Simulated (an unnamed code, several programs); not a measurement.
A 10-atom cell of CdCO3 started from a crystallographic database, relaxed with PBE in the unnamed code (plane waves, PAW): space group R-3c (No. 167), trigonal; a = 4.999 Å, c = 16.629 Å in the conventional setting, 12.00 Å³ an atom. Cd has 6 O at 2.33 Å; C has 3 O at 1.30 Å; O has 1 C at 1.30 Å and 2 Cd at 2.33 Å. The cell was then scaled with its shape and fractional coordinates held, which makes it stiffer than a relaxed compression. The values are computed, spin-unpolarised, and not measurements.

```csv
V (Å³/atom),E (meV/atom)
11.276,23.25
11.996,0.00
12.356,4.87
12.716,18.69
```

Q: Pass a cubic E = c₀ + c₁u + c₂u² + c₃u³, with u = V − 12.086 Å³, through these points.

A: c₀ = 0.29, c₁ = +6.824, c₂ = 38.971, c₃ = -5.4834 (meV and Å³).

Q: Where is the minimum, and what bulk modulus follows?

A: dE/du = 0 at u = -0.086, so V₀ = 12.00 Å³. B = V₀ d²E/dV² = 12.00 × (2c₂ + 6c₃u) = 12.00 × 80.771 = 969 meV/Å³, and 1 meV/Å³ is 0.16022 GPa: 155 GPa. A third-order Birch-Murnaghan fit to all five points gives 12.00 Å³ and 154 GPa.

Q: Predict the energy and the pressure at the withheld volume, 11.636 Å³.

A: With u = -0.450: E ≈ 5.61 meV and P = −dE/dV ≈ +5.06 GPa. The run gives 5.52 meV and, from its stress, +5.04 GPa.

Timing: 5 of the runs behind this (PBE single point; inputs of 10 atoms) needed 7.9 to 8.5 s of wall time each (median 8.2 s), on 2 threads of Arm Neoverse N1. Launch command: `dft run input.yaml --threads 2 --pin off --max-ram 3686MiB --backend cpu --events-out ev --progress --plain --runs-dir out`. The hosts were shared, so the times are rough. The unnamed code was a development build.
